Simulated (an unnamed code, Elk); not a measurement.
# Density of states of AlRu

```cif
data_structure
_symmetry_space_group_name_H-M 'Pm-3m'
_symmetry_Int_Tables_number 221
_cell_length_a 2.9916
_cell_length_b 2.9916
_cell_length_c 2.9916
_cell_angle_alpha 90.000
_cell_angle_beta 90.000
_cell_angle_gamma 90.000
_cell_volume 26.77
loop_
_atom_site_label
_atom_site_type_symbol
_atom_site_symmetry_multiplicity
_atom_site_Wyckoff_symbol
_atom_site_fract_x
_atom_site_fract_y
_atom_site_fract_z
_atom_site_occupancy
Al1 Al 1 a 0.00000 0.00000 0.00000 1
Ru1 Ru 1 b 0.50000 0.50000 0.50000 1
```

The runs use the primitive cell with vectors (2.992, 0.000, 0.000), (0.000, 2.992, 0.000), (0.000, 0.000, 2.992) Å, to which the k mesh refers.

The cell is COD entry 1527371, as deposited and not checked against the literature; nothing was relaxed.

Spin polarisation is left out, and whether a magnetic state lies lower isn't shown here.

Theory: DFT, PBE, all-electron APW+lo, Dirac cores, scalar-relativistic bands in Elk 11.2.3 with local patches.

Sampling and basis: a Γ-centred 10×10×10 k mesh, Fermi–Dirac smearing of 0.0816 eV, R·Kmax = 8 on the mean sphere radius, lmax = 10, no spin polarisation; Elk's stock basis has no local orbital for empty d or f shells, so empty levels can lie too high; the unnamed code's LAPW agrees with Elk's plain run of this crystal in finding no gap (where the two part, Elk's levels and gaps are left out).

States per eV and cell, averaged over 0.6 eV, from -5.5 to 3.5 eV, with energies (bin centres) from the Fermi level; empty bins are left out. The partial columns, the largest 4 alone, are parts inside the muffin-tin spheres by angular momentum, or the part between the spheres (interstitial), summed over atoms of an element.

| E (eV) | total | Ru d | interstitial | Al p | Ru p |
| --- | --- | --- | --- | --- | --- |
| -5.3 | 0.54 | 0.18 | 0.22 | 0.03 | 0.02 |
| -4.8 | 0.39 | 0.12 | 0.16 | 0.04 | 0.01 |
| -4.2 | 1.18 | 0.47 | 0.46 | 0.12 | 0.03 |
| -3.6 | 2.22 | 1.08 | 0.77 | 0.18 | 0.06 |
| -3.0 | 1.82 | 1.10 | 0.53 | 0.10 | 0.05 |
| -2.4 | 1.24 | 0.73 | 0.36 | 0.08 | 0.05 |
| -1.9 | 2.05 | 1.34 | 0.50 | 0.10 | 0.07 |
| -1.3 | 2.40 | 1.76 | 0.45 | 0.08 | 0.04 |
| -0.7 | 2.97 | 2.24 | 0.50 | 0.07 | 0.06 |
| -0.1 | 1.84 | 1.41 | 0.29 | 0.03 | 0.06 |
| 0.5 | 0.65 | 0.43 | 0.14 | 0.02 | 0.04 |
| 1.0 | 0.27 | 0.14 | 0.07 | 0.01 | 0.03 |
| 1.6 | 0.27 | 0.17 | 0.06 | 0.01 | 0.02 |
| 2.2 | 1.05 | 0.73 | 0.17 | 0.06 | 0.04 |
| 2.8 | 1.04 | 0.60 | 0.22 | 0.08 | 0.06 |
| 3.3 | 0.65 | 0.30 | 0.18 | 0.07 | 0.05 |

Q: Which of the resolved shells contributes most within 0.3 eV of the Fermi level?

A: Ru d, with 76 % of all states there; Ru p follows with 4 %.

Q: Where is the centre of the filled Ru d states between -15 eV and the top of the filled states?

A: -2.06 eV from the Fermi level.

Wall time with 2 atoms in the input: unnamed code, 16 s, on one thread (processor not recorded). The unnamed code was a development build.
